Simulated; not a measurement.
## What DFT gives for NiH (Fm-3m)

Conventional cell: a = 3.671 Å, b = 3.671 Å, c = 3.671 Å, α = 90.00°, β = 90.00°, γ = 90.00°. Ni (atom 1) has 6 H at 1.84 Å as nearest neighbours. H (atom 2) is surrounded by 6 Ni at 1.84 Å.

The structure is one entry of a database and needn't be the stable phase. The program runs use the cell relaxed by PAW under their functional.

(1) What do its conduction electrons give? (PBEsol, all-electron LAPW, scalar-relativistic; a = 3.671 Å; k mesh 18×18×18, fine mesh 24×24×24, Fermi-Dirac smearing of 0.080 eV, basis error target 1 meV/atom)

(2) How stiff is it? (PBEsol, all-electron LAPW, scalar-relativistic; a = 3.671 Å; k mesh 20×20×20, strains of ±0.005, Fermi-Dirac smearing of 0.100 eV, basis error target 1 meV/atom)

(3) How does it vibrate? (PBEsol, all-electron LAPW, scalar-relativistic; a = 3.671 Å; k mesh 18×18×18, Fermi-Dirac smearing of 0.100 eV, basis error target 0.5 meV/atom; q mesh 2×2×2)

## Answers

(1) Fermi-surface sums: N(E_F) = 0.37 states/eV/atom, ħω_p (r.m.s. of x, y, z) = 5.7 eV, Fermi speed = 0.45×10⁶ m/s.

(2) Elastic moduli (Hill averages, relaxed ions; θ_D from sound speeds over directions): B = 223 GPa, G = 77.7 GPa, C11 = 315 GPa, C44 = 83.8 GPa, ν = 0.344, θ_D = 567 K.

(3) Harmonic phonons by finite displacements (negative means unstable): highest mode = 960 cm⁻¹, lowest at L = 148 cm⁻¹, lowest at X = 189 cm⁻¹, highest at Γ = 605 cm⁻¹.

Known limits: these sums move with the mesh, by several per cent and more for small sheets (Fermi surface); no spin polarisation, a magnetic state may lie lower (moduli, phonons); responses of metals move with mesh and smearing (moduli, phonons).

Wall-clock times, where recorded: PBEsol band structure (2 atoms), 2.2 min on one thread of Arm Neoverse V1; PBEsol elastic-constant run (2 atoms), 9.6 min on one thread of Arm Neoverse V1; PBEsol phonon run, 23 min on one thread of Arm Neoverse V2. Launch command of the longest: `dft run input.yaml --threads 1 --pin off --max-ram 3072MiB --backend cpu --events-out ev --progress --plain --runs-dir out`. The times give a sense of scale, and aren't a controlled comparison. The hosts were shared, and the program was a development build.
